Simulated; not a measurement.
# Te2W (Pmn2_1): a series of runs, part 2 of 2

The steps go on from the part before.

## Step 3: Relaxation of cell and atoms, PBE+U

The input, input.yaml:

```yaml
crystal:
  lattice:
    - [3.496, 0.0, 0.0]
    - [0.0, 6.282, 0.0]
    - [0.0, 0.0, 14.07]
  atoms:
    - { symbol: W, position: [0.0, 0.9005, 0.5] }
    - { symbol: W, position: [0.5, 0.0995, 0.0] }
    - { symbol: W, position: [0.5, 0.5414, 0.5149] }
    - { symbol: W, position: [0.0, 0.4586, 0.0149] }
    - { symbol: Te, position: [0.5, 0.8002, 0.36] }
    - { symbol: Te, position: [0.0, 0.1998, 0.86] }
    - { symbol: Te, position: [0.0, 0.8517, 0.1107] }
    - { symbol: Te, position: [0.5, 0.1483, 0.6107] }
    - { symbol: Te, position: [0.5, 0.3559, 0.1551] }
    - { symbol: Te, position: [0.0, 0.6441, 0.6551] }
    - { symbol: Te, position: [0.0, 0.2941, 0.4035] }
    - { symbol: Te, position: [0.5, 0.7059, 0.9035] }
hamiltonian:
  xc: pbe
  pseudopotentials: { kind: paw }
  hubbard: { sites: [{ species: W, l: d, u_eff: 1.0 }] }
kpoints:
  mp_grid: { grid: [8, 5, 2] }
scf:
  occupations: { method: fermi_dirac, width: 0.05 }
output:
  forces: true
  stress: true
  eigenvalues: true
  write_density: true
  write_potential: true
  elf: true
  volumetric_format: npy
relax:
  f_tol: 0.01
  max_steps: 40
  cell: { stress_tol: 0.05 }
```

Potentials or basis: built-in PAW.

On the command line:

```console
$ dft run input.yaml --threads 4 --pin off --max-ram 11264MiB --backend cpu --events-out ev --progress --plain --runs-dir out
```

Standard output:

```text
Warning: RAYON_NUM_THREADS=4 ignored (pool sized by the plan → 4); use --threads N
W: projections on atomic orbitals take those of the free atom [Kr 4d10 4f14] 5s2 5p6 5d4 6s2, of charge +0.00 (hamiltonian.pseudopotentials.projection_atoms); the dataset's partial waves leave at most 6.5e-5 of an orbital's norm unspanned inside its sphere
Te: projections on atomic orbitals take those of the free atom [Kr] 4d10 5s2 5p4, of charge +0.00 (hamiltonian.pseudopotentials.projection_atoms); the dataset's partial waves leave at most 7.8e-6 of an orbital's norm unspanned inside its sphere
Engine: dft, aarch64-unknown-linux-gnu
Pseudopotentials: kind: paw
Pseudopotential: W, paw, valence charge 14, recommended cutoff 420 eV (normal), W.paw
Pseudopotential: Te, paw, valence charge 16, recommended cutoff 420 eV (normal), Te.paw
Functional definition: PBE
  parameter kappa = 0.804
  parameter beta = 0.06672455060314922
  exchange = pbe_x(kappa = kappa, mu = beta*pi^2/3)
  correlation = pbe_c(beta = beta)
Crystal: 12 atoms, lattice volume = 309.004 Å³
Basis set: ecut = 420 eV, 6041 PW (Γ), exchange–correlation on 48×90×192 points (8 copies of the dense FFT grid, shifted against one another)
[... 300 lines left out ...]
Occupation matrices written to <dir>
--- Relaxed structure (15 steps of the walk, 14 accepted, 2 SCFs on fresh bases) ---
  F+E_penalty+E_count = -97375.24928615 eV   max|allowed force component| = 1.546e-3 eV/Å   (the final SCF, on the basis selected at the relaxed cell)
  cell:  # Å, volume = 353.9447 Å³
    - [3.509375964813475, 0.0, 0.0]
    - [0.0, 6.327708891485089, 0.0]
    - [0.0, 0.0, 15.93892484125821]
  atoms:
    - { symbol: W, position: [2.7114377703177705e-35, 0.9280263829679759, 0.5010446421073254] }
    - { symbol: W, position: [0.5, 0.0719736170320237, 0.0010446421073252528] }
    - { symbol: W, position: [0.5, 0.5721589701686921, 0.5136891450137837] }
    - { symbol: W, position: [2.7114377703177705e-35, 0.4278410298313078, 0.013689145013783785] }
    - { symbol: Te, position: [0.5, 0.8308202530937333, 0.37627696807320354] }
    - { symbol: Te, position: [4.3038694766948845e-37, 0.16917974690626653, 0.8762769680732032] }
    - { symbol: Te, position: [-1.1060944555105822e-34, 0.8224523063632433, 0.09972463911168605] }
    - { symbol: Te, position: [0.5, 0.17754769363675688, 0.5997246391116863] }
    - { symbol: Te, position: [0.5, 0.3306309329103391, 0.13845688461240221] }
    - { symbol: Te, position: [1.6785090959110007e-35, 0.669369067089661, 0.6384568846124022] }
    - { symbol: Te, position: [2.71143777031777e-35, 0.3226434916665547, 0.415007721081599] }
    - { symbol: Te, position: [0.5, 0.6773565083334452, 0.9150077210815987] }
```

rho_z.tsv:

```text
# z_ang	rho[e/angstrom^3]
# format = dft-planar-average/11
# lattice	3.509375965	0.000000000	0.000000000
# lattice	0.000000000	6.327708891	0.000000000
# lattice	0.000000000	0.000000000	15.938924841
# sites	12
# site	74	0.000000000	5.872280795	7.986112893
# site	74	1.754687982	0.455428096	0.016650472
# site	74	1.754687982	3.620455403	8.187652674
# site	74	0.000000000	2.707253489	0.218190254
# site	52	1.754687982	5.257188703	5.997450314
# site	52	0.000000000	1.070520189	13.966912734
# site	52	-0.000000000	5.204238772	1.589503528
# site	52	1.754687982	1.123470120	9.558965948
# site	52	1.754687982	2.092136294	2.206853878
# site	52	0.000000000	4.235572598	10.176316298
# site	52	0.000000000	2.041594091	6.614776875
# site	52	1.754687982	4.286114800	14.584239295
0.000000	9.680730e-1
0.147583	9.827734e-1
0.295165	9.470000e-1
0.442748	8.549919e-1
0.590331	7.162039e-1
0.737913	5.703396e-1
[... 100 lines left out ...]
15.643760	7.766518e-1
15.791342	8.994759e-1
```

It took 23 min on 4 threads of Arm Neoverse N1, shared host; peak memory 1.9 GiB.

What came out:

```yaml
Free_energy: -97375.2493 eV
Relaxed_volume: 29.50 Å³/atom
Relaxed_cell: a = 3.509 Å, b = 6.328 Å, c = 15.939 Å, α = 90.00°, β = 90.00°, γ = 90.00°
Space_group_after_relaxing_to_0.05_Å: Pnma (No. 62)
Energy_gained_by_relaxing: 15.8 meV/atom
Ionic_steps: 16
Pressure_after_relaxing: 0.0 GPa
Band_gap_on_the_k_mesh: none (metal or under the smearing width)
```

Step by step:
```csv
step,energy change (eV),largest force (eV/Å),volume (Å³)
1,0.0000,0.1919,309.00
2,-0.1130,0.0496,322.50
3,-0.1482,0.0448,329.10
4,-0.1730,0.0727,339.31
5,-0.1773,0.0328,345.62
6,-0.1776,0.0038,346.54
7,-0.1775,0.0059,347.18
8,-0.1776,0.0080,347.49
9,-0.1778,0.0084,347.73
10,-0.1882,0.0084,347.73
11,-0.1886,0.0285,349.28
12,-0.1887,0.0137,351.41
13,-0.1885,0.0140,353.38
14,-0.1883,0.0105,354.31
15,-0.1884,0.0017,353.94
16,-0.1896,0.0017,353.94
```

Final structure:
```xyz
12
Lattice="3.5094 0.0000 0.0000 0.0000 6.3277 0.0000 0.0000 0.0000 15.9389" Properties=species:S:1:pos:R:3 pbc="T T T"
W     0.0000    5.8723    7.9861
W     1.7547    0.4554    0.0167
W     1.7547    3.6205    8.1877
W     0.0000    2.7073    0.2182
Te    1.7547    5.2572    5.9975
Te    0.0000    1.0705   13.9669
Te    0.0000    5.2042    1.5895
Te    1.7547    1.1235    9.5590
Te    1.7547    2.0921    2.2069
Te    0.0000    4.2356   10.1763
Te    0.0000    2.0416    6.6148
Te    1.7547    4.2861   14.5842
```

Levels at points of the mesh, in eV from the Fermi level:
```tsv
k point	band 89	band 90	band 91	band 92	band 93	band 94	band 95	band 96
(0.00, 0.00, 0.00)	-0.30	-0.27	0.03	0.05	1.05	1.16	1.20	1.22
(0.00, 0.00, -0.50)	-0.27	-0.27	0.04	0.04	1.08	1.08	1.21	1.21
(-0.50, 0.00, 0.00)	-1.58	-1.58	-1.57	-1.57	1.55	1.55	1.61	1.61
(-0.50, 0.00, -0.50)	-1.58	-1.58	-1.57	-1.57	1.54	1.54	1.60	1.60
```

Eigenvalues of the final occupation matrices:
```tsv
site	spin	trace	eigenvalues
site 1	1	2.57	0.39 0.46 0.49 0.59 0.63
site 2	1	2.57	0.39 0.46 0.49 0.59 0.63
site 3	1	2.57	0.39 0.46 0.49 0.59 0.63
site 4	1	2.57	0.39 0.46 0.49 0.59 0.63
```

Caveat: the plane-wave basis is chosen anew once the cell has moved, so the energies of steps on either side of that aren't comparable; this functional lacks dispersion, which binds the layers, so the pressure and a relaxed spacing across them are unreliable; U without spin polarisation on a metal has little footing; the U is typed as a test and isn't derived for this compound.
